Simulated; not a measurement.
The system is Cl.

```
CELL_PARAMETERS angstrom
3.14500 -2.25000 0.00000
3.14500 2.25000 0.00000
0.00000 0.00000 8.21000
ATOMIC_POSITIONS crystal
Cl 0.37000 0.63000 0.40000
Cl 0.13000 0.87000 0.90000
Cl 0.63000 0.37000 0.60000
Cl 0.87000 0.13000 0.10000
```

```yaml
Program: an electronic-structure code
Task: relaxation of cell and atoms
Functional: PBEsol
Dispersion: D4
Potentials_or_basis: built-in PAW
Cutoff: "420 eV (not typed: the program's choice for these potentials)"
k_mesh: 7 × 7 × 4
Occupations: fermi-dirac, width 0.05 eV
Spin: no spin polarisation
```

At the start: volume 29.05 Å³/atom.

Task: Where does the relaxation end?

Result: It ends after 10 steps and the volume is 24.36 Å³/atom (-16.1 %); space group Cmce (No. 64, to 0.05 Å).

The path:
| step | energy change (eV) | largest force (eV/Å) | volume (Å³) |
| --- | --- | --- | --- |
| 1 | 0.0000 | 0.1755 | 116.19 |
| 2 | -0.0915 | 0.2048 | 106.35 |
| 3 | -0.1211 | 0.0615 | 102.20 |
| 4 | -0.1390 | 0.0320 | 99.80 |
| 5 | -0.1529 | 0.0231 | 97.03 |
| 6 | -0.1542 | 0.0813 | 97.20 |
| 7 | -0.1588 | 0.0133 | 98.50 |
| 8 | -0.1592 | 0.0100 | 97.55 |
| 9 | -0.1593 | 0.0075 | 97.44 |
| 10 | -0.1591 | 0.0075 | 97.44 |

Final structure:
```
Cl
1.0
     3.22192   -1.91083    0.00000
     3.22192    1.91083    0.00000
     0.00000    0.00000    7.91340
Cl
4
Direct
  0.36898 0.63102 0.38797
  0.13102 0.86898 0.88797
  0.63102 0.36898 0.61203
  0.86898 0.13102 0.11203
```

Caveat: the volume moved by over 15 %; the plane-wave basis is chosen anew once the cell has moved, so the energies of steps on either side of that aren't comparable; the volume moved by -16 % from the deposited cell, more than functionals usually miss; the PAW data sets come from PBE, with cores solved anew for the run's functional, which leaves a small shift of forces and pressure.

The PBEsol+D4 cell relaxation behind this (4 atoms in its input) took 50 s of wall time on 2 threads of Intel Xeon at 2.5 GHz (Skylake/Cascade Lake), with a peak memory of 0.44 GiB. Launch command: `dft run input.yaml --threads 2 --pin off --max-ram 5632MiB --backend cpu --events-out ev --progress --plain --runs-dir out`. The host was shared, and the program was a development build.
